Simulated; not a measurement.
TaAlO$_{4}$: do energies and stresses tell the same story?

All numbers below come from DFT PBE, scalar-relativistic, plane waves, PAW.

Settings: cutoff 420 eV, Γ-centred mesh 6×6×10 on the computed 6-atom cell, Gaussian smearing of 0.02 eV; no spin polarisation.

Relaxed cell: Cmmm, a = 6.437 Å, b = 6.591 Å, c = 3.002 Å, α = 90.00°, β = 90.00°, γ = 90.00°, 6 atoms in the primitive cell. Whether it is the stable form of this composition wasn't checked.

Energies at zero smearing and pressures from the stress tensor, at volumes with shape and atoms relaxed:
```json
{"V (Å³/atom)": "9.339", "E − E(first) (meV/atom)": "0.00", "P (GPa)": "36.04"}
{"V (Å³/atom)": "9.658", "E − E(first) (meV/atom)": "-59.87", "P (GPa)": "24.52"}
{"V (Å³/atom)": "9.976", "E − E(first) (meV/atom)": "-98.62", "P (GPa)": "14.82"}
{"V (Å³/atom)": "10.294", "E − E(first) (meV/atom)": "-119.78", "P (GPa)": "6.72"}
{"V (Å³/atom)": "10.613", "E − E(first) (meV/atom)": "-126.21", "P (GPa)": "0.00"}
{"V (Å³/atom)": "10.931", "E − E(first) (meV/atom)": "-120.68", "P (GPa)": "-5.37"}
{"V (Å³/atom)": "11.250", "E − E(first) (meV/atom)": "-105.74", "P (GPa)": "-9.45"}
{"V (Å³/atom)": "11.674", "E − E(first) (meV/atom)": "-75.76", "P (GPa)": "-12.78"}
```

Q: Check P = −dE/dV between neighbouring volumes, and get the bulk modulus from the pressures alone.

A: With 1 eV/Å³ = 160.2 GPa:
```tsv
middle V (Å³/atom)	−ΔE/ΔV (GPa)	mean P (GPa)
9.498	30.126	30.280
9.817	19.502	19.670
10.135	10.647	10.768
10.454	3.237	3.359
10.772	-2.783	-2.686
11.090	-7.515	-7.412
11.462	-11.318	-11.114
```

The two differ by 0.20 GPa at most. The mean of two end pressures misses the average over a step by about ΔV² P″/12, up to 0.21 GPa here; with that taken off 0.03 GPa remains, from the finite cutoff, the mesh or the relaxation's tolerance. Around V = 10.613 Å³/atom, the two neighbours give B = −V ΔP/ΔV = 10.613 × 12.09 / 0.637 = 201.5 GPa, against B0 = 193.1 GPa from the Birch–Murnaghan fit of the energies.

Spin–orbit coupling is left out, which can shift energies with elements as heavy as these.

Wall time of the runs with 6 atoms in the input, where recorded: PBE fixed-volume relaxation (7 runs), 37 to 71 s each on one thread (processor not recorded); PBE cell relaxation, 65 s on one thread of Arm Neoverse V1; PBE single point, 86 s on one thread of Arm Neoverse V1. Launch command of the longest: `dft run input.yaml --threads 1 --pin off --max-ram 2560MiB --backend cpu --events-out ev --progress --plain --runs-dir out`. Each time covers all that its run computed. Some hosts were shared, and the program was a development build.
